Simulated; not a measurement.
Crystal: GdBi.

```
Bi Gd
1.0
     0.00000    3.19415    3.19415
     3.19415    0.00000    3.19415
     3.19415    3.19415    0.00000
Bi Gd
1 1
Direct
  0.50000 0.50000 0.50000
  0.00000 0.00000 0.00000
```

The cell is a database's computed one.

Alike in all runs: program unnamed; functional PBEsol; potentials or basis built-in PAW; cutoff 420 eV (not typed: the program's choice for these potentials); k mesh 7 × 7 × 7; occupations fermi-dirac, width 0.05 eV.

The same cell was started in several ways:

```csv
start,free energy over the lowest (meV/atom),net moment (μB),site or absolute moments (μB),gap
"collinear spin, random start of up to 0.21 μB",0.0,6.99,Bi -0.04; Gd +6.95,none (metal or under the smearing width)
"collinear spin, ferromagnetic start of up to 7 μB",0.0,6.99,Bi -0.04; Gd +6.95,none (metal or under the smearing width)
no spin polarisation,3743.7,-,-,none (metal or under the smearing width)
"collinear spin, ferromagnetic start of up to 8.5 μB",0.0,6.99,Bi -0.04; Gd +6.95,none (metal or under the smearing width)
```

Allowing spin polarisation gains 3744 meV/atom. A still lower state may exist.

Caveats: spin-orbit coupling is left out, which moves the levels of the heavy elements; without U or exact exchange the f levels are misplaced, which can close gaps and shift moments and volumes.

Time and hardware: 4 timed runs behind this (PBEsol single point; inputs of 2 atoms) needed 1.8 to 4.8 s of wall time each, on 2 threads of Arm Neoverse V1. Launch command: `dft run input.yaml --threads 2 --pin off --max-ram 5632MiB --backend cpu --events-out ev --progress --plain --runs-dir out`. The hosts were shared, and the program was a development build.
